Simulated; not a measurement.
The system is AlGaAs2.

```xyz
4
Lattice="2.0057 1.1580 6.5459 -2.0057 1.1580 6.5459 0.0000 -2.3159 6.5459" Properties=species:S:1:pos:R:3 pbc="T T T"
As    0.0000    0.0000    7.3588
As    0.0000    0.0000   17.1860
Ga    0.0000    0.0000    9.8163
Al    0.0000    0.0000    0.0047
```

The cell comes from a database or a generator and needn't be the stable form of this composition.

Base run:

| Item | Value |
| --- | --- |
| Program | unnamed code |
| Functional | PBEsol |
| Potentials or basis | built-in PAW |
| Cutoff | 420 eV |
| Density cutoff | 1680 eV |
| k mesh | 8 × 8 × 8 |
| Occupations | fermi-dirac, width 0.05 eV |
| Spin | spin-orbit coupling, no magnetisation |

Its results: band gap on the k mesh 0.71 eV, direct; pressure -0.1 GPa; largest force 0.040 eV/Å.

Question: The run is repeated on the same cell with these changes: spin from spin-orbit coupling, no magnetisation to no spin polarisation; potential files from those of the base run to others of the same set. What comes out?

Answer: Band gap on the k mesh 0.81 eV, direct; pressure -0.1 GPa; largest force 0.040 eV/Å.

Spin-orbit coupling splits the band edges, which narrows the gap.

Caveats: the PAW data sets come from PBE, with cores solved anew for the run's functional, which leaves a small shift of forces and pressure.

Not every run made on this cell is shown here.

Wall time of the runs with 4 atoms in the input: PBEsol band structure, 22 s; PBEsol band structure with spin-orbit coupling, 93 s. They ran on 2 threads of Arm Neoverse V2. Launch command: `dft run input.yaml --threads 2 --pin off --max-ram 5632MiB --backend cpu --events-out ev --progress --plain --runs-dir out`. Each time covers all that its run computed. The hosts were shared with other jobs. The program was a development build.
